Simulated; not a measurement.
# GaAs (P6_3mc): further runs

One crystal, GaAs, is run at these levels: PBEsol; tasks: single point.

All numbers are computed with an electronic-structure code; they aren't measurements. Logs are shortened: lines on timing, memory, paths and dates and some standing lists are left out, and cuts for length are marked.

## 1. Starting point

The structure is hexagonal, space group P6_3mc (No. 186). Conventional cell: a = 3.994 Å, b = 3.994 Å, c = 6.586 Å, α = 90.00°, β = 90.00°, γ = 120.00°. As (site symmetry 3m) is surrounded by 4 Ga at 2.45 to 2.46 Å. Ga (site symmetry 3m) is surrounded by 4 As at 2.45 to 2.46 Å.

Measurements of this composition are mostly on another form, of space group No. 216.

## 2. Single point, PBEsol, 21.38 Å³/atom (volume scaled by 0.94)

input.yaml

```yaml
crystal:
  lattice:
    - [3.9120657221, 0.0, 0.0]
    - [-1.956032861, 3.3879482966, 0.0]
    - [0.0, 0.0, 6.451661073]
  atoms:
    - { symbol: As, position: [0.6666666667, 0.3333333333, 0.8740159] }
    - { symbol: As, position: [0.3333333333, 0.6666666667, 0.3740159] }
    - { symbol: Ga, position: [0.6666666667, 0.3333333333, 0.4999841] }
    - { symbol: Ga, position: [0.3333333333, 0.6666666667, 0.9999841] }
kpoints:
  mp_grid: { grid: [8, 8, 4] }
scf:
  occupations: { method: fermi_dirac, width: 0.05 }
hamiltonian:
  xc: pbesol
  pseudopotentials: { kind: all_electron, lapw: { basis_error: 0.001 } }
output:
  forces: true
  stress: true
  eigenvalues: true
```

Potentials or basis: all-electron LAPW, scalar-relativistic.

On the command line:

```bash
> dft run input.yaml --threads 2 --pin off --max-ram 8192MiB --backend cpu --events-out ev --progress --plain --runs-dir out
```

Log:

```text
Warning: RAYON_NUM_THREADS=2 ignored (pool sized by the plan → 2); use --threads N
LAPW: plane waves up to 9.336 Å⁻¹, error target 1.0e-3 eV per atom; small_component_spin mean_spin; Ga in spheres of 1.209 Å, 21 of its electrons in bands, Dirac shells []; As in spheres of 1.191 Å, 23 of its electrons in bands, Dirac shells [] (how accurate: hamiltonian.pseudopotentials.lapw.basis_error, Limitations)
Engine: dft, x86_64-unknown-linux-gnu
Pseudopotentials: kind: all_electron
Pseudopotential: As, LAPW, valence charge 23, lapw/all_electron/scalar/gaussian/As, Koelling and Harmon's equation, gaussian nucleus
Pseudopotential: Ga, LAPW, valence charge 21, lapw/all_electron/scalar/gaussian/Ga, Koelling and Harmon's equation, gaussian nucleus
Functional definition: PBEsol
  exchange = pbesol_x
  correlation = pbesol_c
Crystal: 4 atoms, lattice volume = 85.510 Å³
Basis set: ecut = 332.11173530013457 eV, 1153 PW (Γ), exchange–correlation at level 2
Bands: 53, of which v1, the nominal top of the filled ones, is band 44 counted from 1 (43 counted from 0)
Symmetry: 12 space group operations
Space group: P63mc (ITA 186), of the structure as read, at distance tolerance 4.4e-5 Å
k-points: 30 of 256 (time reversal used)
Non-local potential: As, projectors of the file, none
Non-local potential: Ga, projectors of the file, none
Initial density: superposition of atomic densities (chi_scale 0.1, normalization cell, long waves kept (reshape's long-wave potential 0.00 eV rms))
Initial wavefunctions: plane waves of lowest kinetic energy (no species holds an atomic orbital)
Functional: x = pbesol(κ = 0.804, μ = 0.12345679012345678), c = pbesol(β = 0.046)
iter 1 solved again at ethr=1.27e-3 eV; its pass at ethr=1.00e-1 eV (dr2=1.12e0 eV) is discarded
SCF iter   1: F=—  HF=-228683.307114 eV  |F-HF|=—  |Δ(HF+E_count)|=         —  Δρ=3.19e-2  dr2=1.12e0  ethr=1.27e-3  ⟨swp⟩=2.0  Hψ=9782  notcnv=0
preconditioner: auto → Resta (q_TF=auto, 2.741 Å⁻¹)  ε∞=3.3  [insulator: Δε(μ)=1.076 eV  Ē_g=15.751 eV  σ=0.050 eV  W_gap=1.00  n_scr=34 (ndim 8)  ℏωp=24.1 eV  f_vac=0.089  D(μ)=0.00/eV (n_scr^D=0)  ε∞_Penn≈3.3]
SCF iter   2: F=—  HF=-228683.010174 eV  |F-HF|=—  |Δ(HF+E_count)|=   2.97e-1  Δρ=1.79e-2  dr2=3.55e-1  ethr=1.27e-3  ⟨swp⟩=2.0  Hψ=4700  notcnv=0
SCF iter   3: F=—  HF=-228682.949454 eV  |F-HF|=—  |Δ(HF+E_count)|=   6.07e-2  Δρ=7.68e-3  dr2=7.47e-2  ethr=4.04e-4  ⟨swp⟩=2.0  Hψ=4692  notcnv=0
SCF iter   4: F=—  HF=-228682.907160 eV  |F-HF|=—  |Δ(HF+E_count)|=   4.23e-2  Δρ=2.54e-3  dr2=1.07e-2  ethr=8.49e-5  ⟨swp⟩=2.0  Hψ=4629  notcnv=0
iter 5 solved again at ethr=6.97e-7 eV; its pass at ethr=1.22e-5 eV (dr2=6.14e-4 eV) is discarded
SCF iter   5: F=—  HF=-228682.906443 eV  |F-HF|=—  |Δ(HF+E_count)|=         —  Δρ=6.73e-4  dr2=6.13e-4  ethr=6.97e-7  ⟨swp⟩=2.0  Hψ=7683  notcnv=0
the basis was enlarged: its passes take 192.3 KiB over the memory plan, 2 of 2 planned eigensolver slots
SCF iter   6: F=—  HF=-228682.906919 eV  |F-HF|=—  |Δ(HF+E_count)|=   4.76e-4  Δρ=2.79e-4  dr2=8.09e-5  ethr=6.96e-7  ⟨swp⟩=3.0  Hψ=4616  notcnv=0
SCF iter   7: F=—  HF=-228682.906899 eV  |F-HF|=—  |Δ(HF+E_count)|=   2.01e-5  Δρ=9.36e-5  dr2=9.00e-6  ethr=9.19e-8  ⟨swp⟩=3.0  Hψ=4604  notcnv=0
SCF iter   8: F=—  HF=-228682.906919 eV  |F-HF|=—  |Δ(HF+E_count)|=   2.00e-5  Δρ=2.13e-5  dr2=5.54e-7  ethr=1.02e-8  ⟨swp⟩=3.0  Hψ=4674  notcnv=0
SCF iter   9: F=-228682.906920 eV  HF=-228682.906920 eV  |F-HF|=4.71e-8  |Δ(HF+E_count)|=   1.07e-6  Δρ=5.54e-6  dr2=3.16e-8  ethr=6.29e-10  ⟨swp⟩=3.0  Hψ=4674  notcnv=0
SCF 1 converged in 9 iterations: F = -228682.906920 eV  dr2 = 3.16e-8
SCF converged after 9 iterations
Free energy (F): -228682.906920 eV
Harris-Foulkes:  -228682.906920 eV  (|F-HF|=4.71e-8)
Internal energy: -228682.906916 eV  (E = F + TS)
E sigma→0 (E₀):  -228682.906918 eV
Entropy (-TS):   -0.000005 eV (-0.001 meV/atom)
Fermi energy:    10.571285 eV
--- Per-component energies (eV) ---
  E_band       = -4181.801035
  E_kinetic    = 233488.823729
  E_xc         = -8517.173953
  E_electrostatic = -453654.556691  (all electrons and nuclei)
  E_smearing   = -0.000005  (= −TS)
  E_closure    = 0.000000  (closes the sum)
  E_atoms      = -228664.861545  (free atoms, spherical and without spin; not in F)
  Σ components = -228682.906920   (vs F -228682.906920, Δ=0.00e0)
  Basis errors (estimates in eV, not in F): energy 4.4e-4 per atom: plane waves 4.0e-4 (2.4e-4 summed), levels above the bands 4.4e-68, relativity 7.8e-9, radial functions 4.4e-5, core shells 1.0e-10; eigenvalues (radial functions only) 9.0e-7; not estimated: angular momenta, meshes, grids; target (lapw.basis_error) 1.0e-3; muffin-tin radii Ga 1.209 Å, As 1.191 Å
--- Forces (eV/Å), atoms counted from 1 ---
  atom   1  As     0.00000000     0.00000000    -0.02950371
  atom   2  As    -0.00000000    -0.00000000    -0.02950371
  atom   3  Ga     0.00000000     0.00000000     0.02949792
  atom   4  Ga    -0.00000000    -0.00000000     0.02949792
  max |Σ_I F_I| component: 1.16e-5 eV/Å
--- Stress (GPa, compression-positive) ---
        4.572263       0.000000       0.000000
        0.000000       4.572263       0.000000
        0.000000       0.000000       4.452642
  P = ⅓ Tr σ = 4.5324 GPa (45.324 kbar)
--- Band table (eV; the first three rows and the last of 30) ---
  k-point 0: bands = ["-174.3477", "-174.3477", "-133.2768", "-133.2768", "-117.9125", "-117.9125", "-117.9075", "-117.9075", "-117.9075", "-117.9075", "-84.1803", "-84.1803", "-84.1788", "-84.1788", "-84.1788", "-84.1788", "-25.1766", "-25.1764", "-25.1734", "-25.1734", "-25.1729", "-25.1729", "-25.1623", "-25.1623", "-25.1614", "-25.1614", "-4.9311", "-4.8281", "-4.8243", "-4.8243", "-4.8089", "-4.8089", "-4.7423", "-4.7423", "-4.7271", "-4.7271", "-3.1131", "-1.1791", "3.0650", "8.8072", "8.8072", "9.9677", "10.1684", "10.1684", "10.9463", "11.0396", "13.6059", "13.6059", "14.0091", "15.6285", "15.6285", "17.4020", "18.2005"]
  k-point 1: bands = ["-174.3477", "-174.3477", "-133.2768", "-133.2768", "-117.9125", "-117.9125", "-117.9075", "-117.9075", "-117.9075", "-117.9075", "-84.1803", "-84.1803", "-84.1788", "-84.1788", "-84.1788", "-84.1788", "-25.1765", "-25.1764", "-25.1733", "-25.1733", "-25.1730", "-25.1730", "-25.1622", "-25.1622", "-25.1616", "-25.1616", "-4.9179", "-4.8458", "-4.8226", "-4.8226", "-4.8116", "-4.8116", "-4.7396", "-4.7396", "-4.7289", "-4.7289", "-2.9162", "-1.6168", "3.8802", "8.0154", "8.9644", "8.9644", "9.9083", "9.9083", "11.1505", "12.2132", "13.8501", "13.8501", "14.1901", "15.2115", "15.2115", "17.8020", "18.2491"]
  k-point 2: bands = ["-174.3477", "-174.3477", "-133.2768", "-133.2768", "-117.9125", "-117.9125", "-117.9075", "-117.9075", "-117.9075", "-117.9075", "-84.1803", "-84.1803", "-84.1788", "-84.1788", "-84.1788", "-84.1788", "-25.1765", "-25.1765", "-25.1732", "-25.1732", "-25.1732", "-25.1732", "-25.1619", "-25.1619", "-25.1619", "-25.1619", "-4.8839", "-4.8839", "-4.8176", "-4.8176", "-4.8176", "-4.8176", "-4.7339", "-4.7339", "-4.7339", "-4.7339", "-2.3652", "-2.3652", "5.7328", "5.7328", "9.3890", "9.3890", "9.3890", "9.3890", "11.7264", "11.7264", "14.4583", "14.4583", "14.4583", "14.4583", "16.1783", "16.1783", "18.6837"]
  k-point 29: bands = ["-174.3477", "-174.3477", "-133.2768", "-133.2768", "-117.9125", "-117.9125", "-117.9075", "-117.9075", "-117.9075", "-117.9075", "-84.1803", "-84.1803", "-84.1788", "-84.1788", "-84.1788", "-84.1788", "-25.1756", "-25.1756", "-25.1730", "-25.1730", "-25.1726", "-25.1726", "-25.1617", "-25.1617", "-25.1613", "-25.1613", "-4.9451", "-4.9451", "-4.7907", "-4.7907", "-4.7891", "-4.7891", "-4.7419", "-4.7419", "-4.7345", "-4.7345", "-0.5616", "-0.5616", "3.1314", "3.1314", "6.1314", "6.1314", "8.2215", "8.2215", "12.2076", "12.2076", "14.8734", "14.8734", "15.7236", "15.7236", "18.1699", "18.1699", "19.1214"]
```

Run time: 58 s. Hardware: 2 threads of Intel Xeon at 2.50GHz (Skylake/Cascade Lake), shared host; peak memory 0.55 GiB.

What came out:

```
Free energy            : -228682.9069 eV
Pressure               : 4.5 GPa
Largest force          : 0.030 eV/Å
Band gap on the k mesh : 0.78 eV, direct
```

## 3. Single point, PBEsol, 21.83 Å³/atom (volume scaled by 0.96)

Changes to input.yaml since step 2:

```diff
@@ -2,5 +2,5 @@
   lattice:
-    - [3.9120657221, 0.0, 0.0]
-    - [-1.956032861, 3.3879482966, 0.0]
-    - [0.0, 0.0, 6.451661073]
+    - [3.9396163884, 0.0, 0.0]
+    - [-1.9698081942, 3.4118078735, 0.0]
+    - [0.0, 0.0, 6.4970968029]
   atoms:
```

Potentials or basis: all-electron LAPW, scalar-relativistic.

On the command line:

```bash
> dft run input.yaml --threads 2 --pin off --max-ram 8192MiB --backend cpu --events-out ev --progress --plain --runs-dir out
```

Run time: 57 s. Hardware: 2 threads of Intel Xeon at 2.50GHz (Skylake/Cascade Lake), shared host; peak memory 0.56 GiB.

It converged, with:

```
Free energy            : -228682.9479 eV
Pressure               : 2.7 GPa
Largest force          : 0.021 eV/Å
Band gap on the k mesh : 0.71 eV, direct
```

## 4. Single point, PBEsol, 22.29 Å³/atom (volume scaled by 0.98)

Changes to input.yaml since step 3:

```diff
@@ -2,5 +2,5 @@
   lattice:
-    - [3.9396163884, 0.0, 0.0]
-    - [-1.9698081942, 3.4118078735, 0.0]
-    - [0.0, 0.0, 6.4970968029]
+    - [3.9667870152, 0.0, 0.0]
+    - [-1.9833935076, 3.4353383265, 0.0]
+    - [0.0, 0.0, 6.541905783]
   atoms:
```

On the command line:

```bash
> dft run input.yaml --threads 2 --pin off --max-ram 8192MiB --backend cpu --events-out ev --progress --plain --runs-dir out
```

Wall time 60 s (2 threads of Intel Xeon at 2.50GHz (Skylake/Cascade Lake), shared host); peak memory 0.55 GiB.

It converged, with:

```yaml
Free_energy: -228682.9696 eV
Pressure: 1.1 GPa
Largest_force: 0.014 eV/Å
Band_gap_on_the_k_mesh: 0.55 eV, direct
```

## 5. Single point, PBEsol, 22.74 Å³/atom

Changes to input.yaml since step 4:

```diff
@@ -2,5 +2,5 @@
   lattice:
-    - [3.9667870152, 0.0, 0.0]
-    - [-1.9833935076, 3.4353383265, 0.0]
-    - [0.0, 0.0, 6.541905783]
+    - [3.9935904432, 0.0, 0.0]
+    - [-1.9967952216, 3.4585507761, 0.0]
+    - [0.0, 0.0, 6.58610919]
   atoms:
```

On the command line:

```bash
> dft run input.yaml --threads 2 --pin off --max-ram 8192MiB --backend cpu --events-out ev --progress --plain --runs-dir out
```

Wall time 55 s (2 threads of Intel Xeon at 2.50GHz (Skylake/Cascade Lake), shared host); peak memory 0.55 GiB.

The run converged. Its results:

* Free energy: -228682.9741 eV
* Pressure: -0.3 GPa
* Largest force: 0.007 eV/Å
* Band gap on the k mesh: 0.40 eV, direct

## 6. Single point, PBEsol, 23.20 Å³/atom (volume scaled by 1.02)

Changes to input.yaml since step 5:

```diff
@@ -2,5 +2,5 @@
   lattice:
-    - [3.9935904432, 0.0, 0.0]
-    - [-1.9967952216, 3.4585507761, 0.0]
-    - [0.0, 0.0, 6.58610919]
+    - [4.0200388328, 0.0, 0.0]
+    - [-2.0100194164, 3.4814557534, 0.0]
+    - [0.0, 0.0, 6.6297270783]
   atoms:
```

Potentials or basis: all-electron LAPW, scalar-relativistic.

On the command line:

```bash
> dft run input.yaml --threads 2 --pin off --max-ram 8192MiB --backend cpu --events-out ev --progress --plain --runs-dir out
```

Wall time 48 s (2 threads of Intel Xeon at 2.50GHz (Skylake/Cascade Lake), shared host); peak memory 0.55 GiB.

Results (log left out):

```
Free energy            : -228682.9631 eV
Pressure               : -1.6 GPa
Band gap on the k mesh : 0.26 eV, direct
```

## 7. Single point, PBEsol, 23.65 Å³/atom (volume scaled by 1.04)

Changes to input.yaml since step 6:

```diff
@@ -2,5 +2,5 @@
   lattice:
-    - [4.0200388328, 0.0, 0.0]
-    - [-2.0100194164, 3.4814557534, 0.0]
-    - [0.0, 0.0, 6.6297270783]
+    - [4.0461437125, 0.0, 0.0]
+    - [-2.0230718563, 3.5040632424, 0.0]
+    - [0.0, 0.0, 6.6727784604]
   atoms:
```

On the command line:

```bash
> dft run input.yaml --threads 2 --pin off --max-ram 8192MiB --backend cpu --events-out ev --progress --plain --runs-dir out
```

Run time: 52 s. Hardware: 2 threads of Intel Xeon at 2.50GHz (Skylake/Cascade Lake), shared host; peak memory 0.55 GiB.

The run converged. Its results:

```
Free energy            : -228682.9386 eV
Pressure               : -2.7 GPa
Largest force          : 0.004 eV/Å
Band gap on the k mesh : 0.12 eV, direct
```

## 8. Single point, PBEsol, 24.11 Å³/atom (volume scaled by 1.06)

Changes to input.yaml since step 7:

```diff
@@ -2,5 +2,5 @@
   lattice:
-    - [4.0461437125, 0.0, 0.0]
-    - [-2.0230718563, 3.5040632424, 0.0]
-    - [0.0, 0.0, 6.6727784604]
+    - [4.0719160234, 0.0, 0.0]
+    - [-2.0359580117, 3.5263827183, 0.0]
+    - [0.0, 0.0, 6.71528138]
   atoms:
```

On the command line:

```bash
> dft run input.yaml --threads 2 --pin off --max-ram 8192MiB --backend cpu --events-out ev --progress --plain --runs-dir out
```

It took 52 s on 2 threads of Intel Xeon at 2.50GHz (Skylake/Cascade Lake), shared host; peak memory 0.55 GiB.

The run converged. Its results:

| Quantity | Value |
| --- | --- |
| Free energy | -228682.9022 eV |
| Pressure | -3.7 GPa |
| Largest force | 0.007 eV/Å |
| Band gap on the k mesh | none (metal or under the smearing width) |
